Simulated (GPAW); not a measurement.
# TlF (Fmmm) in GPAW: convergence with convergence criteria

Aim: find how far convergence criteria must go before the results for TlF settle, at LDA. This setting moves, with any that are tied to it; all else stays.

Everything below comes from runs of GPAW 26.7.0. Logs are shortened: lines on timing, memory, paths and dates and some standing lists are left out, and cuts for length are marked. The log counts tension as positive stress, the text compression.

### Step 1. The structure

It takes space group Fmmm (No. 69, orthorhombic). The conventional cell has a = 5.180 Å, b = 5.495 Å, c = 6.080 Å, α = 90.00°, β = 90.00°, γ = 90.00°. Around Tl (site symmetry mmm) lie 4 F at 2.59 to 2.75 Å. Around F (site symmetry mmm) lie 4 Tl at 2.59 to 2.75 Å.

### Step 2. With convergence criteria density=0.001 energy=0.01 eigenstates=0.0001

run.py reads:

```python
from ase.dft.bandgap import bandgap
from ase.io import read, write
from ase.units import GPa
from gpaw import GPAW, PW

atoms = read('TlF.xyz')

calc = GPAW(mode=PW(800),
            xc='LDA',
            kpts={'size': (5, 5, 5), 'gamma': True},
            occupations={'name': 'fermi-dirac', 'width': 0.05},
            nbands=19,
            convergence={'density': 0.001, 'energy': 0.01, 'eigenstates': 0.0001},
            maxiter=100,
            txt='gpaw.txt')
atoms.calc = calc
energy = atoms.get_potential_energy()
forces = atoms.get_forces()
stress = atoms.get_stress()
calc.write('gs.gpw')
write('result.traj', atoms)
print(f'Energy: {energy:.6f} eV')
print('Forces (eV/A):')
print(forces.round(4))
print('Stress (GPa):', (stress / GPa).round(3))
print('Fermi level:', round(calc.get_fermi_level(), 4), 'eV')
print(f'Gap: {bandgap(calc)[0]:.4f} eV, direct: {bandgap(calc, direct=True)[0]:.4f} eV')
```

TlF.xyz reads:

```xyz
2
Lattice="0.0000000000 2.7475000000 3.0400000000 2.5900000000 0.0000000000 3.0400000000 2.5900000000 2.7475000000 0.0000000000" Properties=species:S:1:pos:R:3 pbc="T T T"
Tl     0.0000000000      0.0000000000      0.0000000000
F      2.5900000000      2.7475000000      3.0400000000
```

Potentials or basis: the program's PAW data sets (release 1.2.1) made for this functional, pw.

Launch:

```sh
$ OMP_NUM_THREADS=1 python run.py
```

gpaw.txt:

```text
__  _  _
 | _ |_)|_||  |
 |__||  | ||/\| - 26.7.0

Input parameters:
  mode=PW(ecut=800.0),
  convergence={'density': 0.001, 'energy': 0.01, 'eigenstates': 0.0001},
  kpts=MonkhorstPack(size=(5, 5, 5), gamma=True),
  maxiter=100,
  nbands=19,
  occupations=Occupations(name='fermi-dirac', width=0.05),
  xc=XC(name='LDA')

Diagonalizing LCAO Hamiltonian
Converting LCAO to pw mode

               F

       Tl

Atoms  # Å, Bohr magnetons
|   | symbol |        x |        y |        z |    initial magnetic moments |
|---|--------|----------|----------|----------|-----------------------------|
| 0 |     Tl | 0.000000 | 0.000000 | 0.000000 | ( 0.0000,  0.0000,  0.0000) |
| 1 |      F | 2.590000 | 2.747500 | 3.040000 | ( 0.0000,  0.0000,  0.0000) |

Unit cell  # Å
| periodic |        x |        y |        z |  lengths |    angles |
|----------|----------|----------|----------|----------|-----------|
|      yes | 0.000000 | 2.747500 | 3.040000 | 4.097604 | 63.586403 |
|      yes | 2.590000 | 0.000000 | 3.040000 | 3.993708 | 60.797150 |
|      yes | 2.590000 | 2.747500 | 0.000000 | 3.775825 | 55.616447 |

Number of symmetries: 8
Symmetry operations  # r_c * U_cc + t_c -> r_c
|   | kind |            matrix            |
|---|------|------------------------------|
| 0 |  σ   |  1, 0, 0,  1, 0,-1,  1,-1, 0 |
| 1 |  E   |  1, 0, 0,  0, 1, 0,  0, 0, 1 |
| 2 |  C2  |  0, 1,-1,  1, 0,-1,  0, 0,-1 |
| 3 |  σ   |  0, 1,-1,  0, 1, 0, -1, 1, 0 |
| 4 |  C2  |  0,-1, 1,  0,-1, 0,  1,-1, 0 |
| 5 |  σ   |  0,-1, 1, -1, 0, 1,  0, 0, 1 |
| 6 |  i   | -1, 0, 0,  0,-1, 0,  0, 0,-1 |
| 7 |  C2  | -1, 0, 0, -1, 0, 1, -1, 1, 0 |

BZ-sampling:
  Number of BZ points: 125
  Number of IBZ points: 27

  Monkhorst-Pack size: [5, 5, 5]
  Monkhorst-Pack shift: [0, 0, 0]

K-points  # in reciprocal-cell coordinates
|     |                                coordinates |     weight |
|-----|--------------------------------------------|------------|
|   0 | (  0.00000000,   0.00000000,   0.00000000) | 0.00800000 |
|   1 | (  0.00000000,   0.20000000,   0.20000000) | 0.01600000 |
|   2 | (  0.00000000,   0.40000000,   0.40000000) | 0.01600000 |
|   3 | (  0.20000000,  -0.40000000,  -0.40000000) | 0.03200000 |
|   4 | (  0.20000000,  -0.20000000,  -0.40000000) | 0.03200000 |
|   5 | (  0.20000000,   0.00000000,   0.20000000) | 0.01600000 |
|   6 | (  0.20000000,   0.20000000,   0.00000000) | 0.01600000 |
|   7 | (  0.20000000,   0.20000000,   0.20000000) | 0.06400000 |
|   8 | (  0.20000000,   0.20000000,   0.40000000) | 0.03200000 |
|   9 | (  0.20000000,   0.40000000,  -0.40000000) | 0.03200000 |
| ... |                                            |            |
|  26 | (  0.40000000,   0.40000000,   0.40000000) | 0.06400000 |

Plane wave coefficients: 2237
Cutoff: 800.0 eV

Spin-components: 1 (collinear spins)
Bands:           19
Projectors:      11
Spin-degeneracy: 2
Datatype:        complex128

Parallelization:
  kpt:    1
  domain: 1
  band:   1

Density:
  Valence electrons: 20.0
  Components: 1
  Grid points: [27 27 27]
  Charge: 0.0  # |e|

Potential:
  Grid points: [27 27 27]

species:
  Tl:
    name:    Thallium
    Z:       81.0
    valence: 13
    core:    68
    charge:  0.0  # [|e|]
    compensation charges:
      type: gauss
      rc: 0.38  # [Å]
      lmax: 2
    cutoffs:
      filter: 2.11  # [Å]
      core: 2.55  # [Å]
    projectors
    | kind |    occ | energy [eV] | rcut [Å] |
    |------|--------|-------------|----------|
    |   6s |  2.000 |      -9.777 |    1.212 |
    |   6p |  1.000 |      -2.584 |    1.270 |
    |   5d | 10.000 |     -15.654 |    1.191 |
    |    s |        |      17.435 |    1.212 |
    |    p |        |      24.627 |    1.270 |
    |    d |        |      11.557 |    1.191 |

    Using partial waves for Tl as LCAO basis

  F:
    name:    Fluorine
    Z:       9.0
    valence: 7
    core:    2
    charge:  0.0  # [|e|]
    compensation charges:
      type: gauss
      rc: 0.20  # [Å]
      lmax: 2
    cutoffs:
      filter: 1.14  # [Å]
      core: 0.74  # [Å]
    projectors
    | kind |    occ | energy [eV] | rcut [Å] |
    |------|--------|-------------|----------|
    |   2s |  2.000 |     -29.647 |    0.635 |
    |   2p |  5.000 |     -11.293 |    0.635 |
    |    s |        |      -2.435 |    0.635 |
    |    p |        |      15.918 |    0.635 |
    |    d |        |       0.000 |    0.635 |

    Using partial waves for F as LCAO basis

Reference energy: -552446.796310  # eV

eigensolver:
  PPCG
  Converge bands: occupied
  niter=2

density mixing:
  MSR1-Mixer
  Pratt-step length: 0.05
  Maximum mixing coefficient: 0.75
  Old densities: 10
  SVD Regularization: 0.005
  Good broyden scale: 1.0
  Trust region scale: 1.0
  Backstep threshold: 4.0
  History deletion threshold: 6.0
  Fourier metric: weight=20.0, sigma=0.015

occupation numbers:
  Fermi-Dirac:
    width: 0.0500  # eV

poisson solver:
  ecut: 6400.0  # eV

xc functional:
  name: None

convergence criteria:
- Maximum integral of absolute [dens]ity change: 0.001 electrons / valence electron
- Maximum [total energy] change in last 3 cyles: 0.01 eV / valence electron
- Maximum integral of absolute [eigenst]ate change: 0.0001 eV^2 / valence electron
maximum number of iterations: 100

SCF iterations
|iter     | |      energy | eigst |  dens |
|---------|-|-------------|-------|-------|
|iter:   1| |   -9.613965 | -0.61 |       |
|iter:   2| |   -9.344174 | -2.33 | -1.21 |
|iter:   3| |   -8.653582 | -0.96 | -1.26 |
|iter:   4| |   -8.628812 | -2.57 | -1.63 |
|iter:   5| |   -8.618699c| -3.21 | -1.88 |
|iter:   6| |   -8.618532c| -4.23c| -2.85 |
|iter:   7| |   -8.618541c| -4.21c| -3.17c|

Converged in 7 steps
Energy contributions relative to reference atoms: (reference = -552446.796310)

Energy contributions:
  Kinetic:          12.238686
  Coulomb:         -12.576865
  Zero:              0.086958
  External:          0.000000
  Xc:               -8.367320
  Entropy:          -0.000000
  Spinorbit:         0.000000
  ----------------------------
  Free energy:      -8.618541
  Extrapolated:     -8.618541

dipole moment: (-21.515185, -22.823541, -25.253344)  # |e|*Ang

Fermi level: 3.678
Eigenvalues  # (at kpt = [0.000, 0.000, 0.000])
| band index |      eig [eV] | occ [0-2] |
|------------|---------------|-----------|
|          0 |       -18.090 |     2.000 |
|        ... |               |           |
|          2 |        -6.615 |     2.000 |
|          3 |        -6.615 |     2.000 |
|          4 |        -6.615 |     2.000 |
|          5 |        -6.438 |     2.000 |
|          6 |        -2.209 |     2.000 |
|          7 |        -0.206 |     2.000 |
[... 9 lines left out ...]
|         17 |        15.987 |     0.000 |
|         18 |        19.650 |     0.000 |

Gap: 2.748 eV
Transition (v -> c):
  (s=0, k=22, n=9, [0.40, 0.40, -0.40]) -> (s=0, k=26, n=10, [0.40, 0.40, 0.40])
Direct/indirect transitions are different
Direct gap: 2.758 eV
Transition at: (s=0, k=22, n=9, [0.40, 0.40, -0.40])

Forces  # eV/Ang
|       x |       y |        z |
|---------|---------|----------|
| 0.00000 | 0.00000 | -0.00000 |  # Tl   0
| 0.00000 | 0.00000 | -0.00000 |  # F    1

Stress tensor  # eV/Ang^3
|        x |        y |        z |
|----------|----------|----------|
| 0.001368 | 0.000000 | 0.000000 |
| 0.000000 | 0.020846 | 0.000000 |
| 0.000000 | 0.000000 | 0.031362 |

# Writing to gs.gpw (mode='')
```

Run time: 13 s. Hardware: 1 thread of Arm Neoverse V2, shared host; peak memory 0.17 GiB.

What came out:

```
Free energy            : -8.6185 eV
Pressure               : -2.9 GPa
Band gap on the k mesh : 2.75 eV, indirect (least direct gap 2.76 eV)
```

### Step 3. With convergence criteria default

run.py, as its differences from that of step 2:

```diff
@@ -12,3 +12,2 @@
             nbands=19,
-            convergence={'density': 0.001, 'energy': 0.01, 'eigenstates': 0.0001},
             maxiter=100,
```

TlF.xyz is that of step 2.

Potentials or basis: the program's PAW data sets (release 1.2.1) made for this functional, pw.

Launch:

```sh
$ OMP_NUM_THREADS=1 python run.py
```

Wall time 18 s (1 thread of Arm Neoverse V2, shared host); peak memory 0.17 GiB.

The run converged. Its results:

```
Free energy            : -8.6185 eV
Pressure               : -2.8 GPa
Band gap on the k mesh : 2.75 eV, indirect (least direct gap 2.76 eV)
```

### Step 4. With convergence criteria density=1e-05 energy=1e-05

run.py, as its differences from that of step 3:

```diff
@@ -12,2 +12,3 @@
             nbands=19,
+            convergence={'density': 1e-05, 'energy': 1e-05},
             maxiter=100,
```

TlF.xyz is that of step 3.

Launch:

```sh
$ OMP_NUM_THREADS=1 python run.py
```

It took 19 s on 1 thread of Arm Neoverse V2, shared host; peak memory 0.17 GiB.

It converged, with:

* Free energy: -8.6185 eV
* Pressure: -2.8 GPa
* Band gap on the k mesh: 2.75 eV, indirect (least direct gap 2.76 eV)

### Step 5. With convergence criteria density=1e-05 forces=0.0001

run.py, as its differences from that of step 4:

```diff
@@ -12,3 +12,3 @@
             nbands=19,
-            convergence={'density': 1e-05, 'energy': 1e-05},
+            convergence={'density': 1e-05, 'forces': 0.0001},
             maxiter=100,
```

TlF.xyz is that of step 4.

Launch:

```sh
$ OMP_NUM_THREADS=1 python run.py
```

Wall time 19 s (1 thread of Arm Neoverse V2, shared host); peak memory 0.17 GiB.

The run converged. Its results:

```
Free energy            : -8.6185 eV
Pressure               : -2.8 GPa
Band gap on the k mesh : 2.75 eV, indirect (least direct gap 2.76 eV)
```

### Step 6. With convergence criteria density=1e-06 energy=1e-06 eigenstates=1e-10

run.py, as its differences from that of step 5:

```diff
@@ -12,3 +12,3 @@
             nbands=19,
-            convergence={'density': 1e-05, 'forces': 0.0001},
+            convergence={'density': 1e-06, 'energy': 1e-06, 'eigenstates': 1e-10},
             maxiter=100,
```

TlF.xyz is that of step 5.

Potentials or basis: the program's PAW data sets (release 1.2.1) made for this functional, pw.

Launch:

```sh
$ OMP_NUM_THREADS=1 python run.py
```

It took 22 s on 1 thread of Arm Neoverse V2, shared host; peak memory 0.17 GiB.

It converged, with:

```
Free energy            : -8.6185 eV
Pressure               : -2.8 GPa
Band gap on the k mesh : 2.75 eV, indirect (least direct gap 2.76 eV)
```

### Step 7. Result

```csv
convergence criteria,"energy less the tightest run, at zero smearing (meV/atom)",SCF cycles,CPU time (s),peak memory (GiB)
density=0.001 energy=0.01 eigenstates=0.0001,0.00,7,13,0.17
default,0.00,9,18,0.17
density=1e-05 energy=1e-05,0.00,10,19,0.17
density=1e-05 forces=0.0001,0.00,11,19,0.17
density=1e-06 energy=1e-06 eigenstates=1e-10,0.00,11,22,0.17
```

Against the tightest run, the energy stays within 1 meV/atom from density=0.001 energy=0.01 eigenstates=0.0001 on. The tightest run that finished is the yardstick and may itself not be fully converged.

Caveats: spin-orbit coupling is left out, which as a rule narrows the gap of such compounds by several tenths of an eV; an odd mesh through Γ misses points on the zone boundary, where band edges often lie.
